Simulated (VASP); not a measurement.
**From an unnamed-code input to VASP: InGaN$_{2}$ (strained database structure)**

Unnamed-code input

```yaml
crystal:
  lattice:
    - [3.3593852029, 0.0, 0.0]
    - [-1.6796926014, 2.8749830343, 0.0]
    - [0.0, 0.0, 5.5048224323]
  atoms:
    - { symbol: In, position: [0.0006390534, 0.0012781068, 0.99666246] }
    - { symbol: Ga, position: [0.6665985966, 0.3331971933, 0.4953060745] }
    - { symbol: "N", position: [0.6652434054, 0.3304868108, 0.1470040976] }
    - { symbol: "N", position: [0.0008522778, 0.0017045556, 0.6026263677] }
kpoints:
  mp_grid: { grid: [12, 12, 6] }
  band_path:
    path:
      - [0.0, 0.0, 0.0]
      - [0.5, 0.0, 0.0]
      - [0.3333333333, 0.3333333333, 0.0]
      - [0.0, 0.0, 0.5]
      - [0.5, 0.0, 0.5]
      - [0.3333333333, 0.3333333333, 0.5]
    npoints: 1
hamiltonian:
  xc: pbe
scf:
  occupations: { method: fermi_dirac, width: 0.02 }
  n_extra_bands: 5
output:
  forces: true
  stress: true
  eigenvalues: true
```

Task: Which VASP files do the same job?

Result: 

INCAR

```
LWAVE = .FALSE.
GGA = PE
ISIF = 2
NSW = 0
ENCUT = 520
LELF = .TRUE.
IBRION = -1
LCHARG = .TRUE.
LASPH = .TRUE.
NELM = 120
LREAL = .FALSE.
ISMEAR = -1
NBANDS = 26
PREC = Accurate
SIGMA = 0.02
EDIFF = 1E-7
```

KPOINTS

```
KPOINTS created by Atomic Simulation Environment
0
Gamma
12 12 6
0 0 0
```

KPOINTS_OPT

```
special points
6
Reciprocal
0.0000000000 0.0000000000 0.0000000000 1
0.5000000000 0.0000000000 0.0000000000 1
0.3333333333 0.3333333333 0.0000000000 1
0.0000000000 0.0000000000 0.5000000000 1
0.5000000000 0.0000000000 0.5000000000 1
0.3333333333 0.3333333333 0.5000000000 1
```

POSCAR

```
In Ga N
 1.0000000000000000
     3.3593852029000000   -0.0000000000292123    0.0000000000000000
    -1.6796926014250000    2.8749830343146061    0.0000000000000000
     0.0000000000000000    0.0000000000000000    5.5048224323000001
 In  Ga  N
   1   1   2
Cartesian
  0.0000000000000319  0.0036745355054530  5.4864498672346080
  1.6796926014583295  0.9579362777790028  2.7265719899467209
  1.6796926014582616  0.9501439741680322  0.8092314542651284
  0.0000000000000425  0.0049005685266338  3.3173511474243060
```

VASP ran with the recommended PBE PAW datasets (36 valence electrons in the cell). Other inputs would serve too.

|  | unnamed code | VASP |
| --- | --- | --- |
| gap between bands v and c | 0.35 eV | 0.34 eV |
| least direct gap | 0.35 eV | 0.34 eV |
| pressure | 6.7 GPa | 6.9 GPa |
| largest force | 0.11 eV/Å | 0.09 eV/Å |

The two codes use different PAW datasets and cutoffs. VASP's cell holds 36 valence electrons and the unnamed code's 36. The unnamed code's stress includes a Pulay correction; VASP's doesn't.

Run time: the PBE single point behind this (4 atoms in its input) needed 5.2 min on one MPI rank of Intel Xeon Platinum 8488C. Launch command: `mpirun -np 1 vasp_std`. The host was shared with other jobs, which can slow a run.
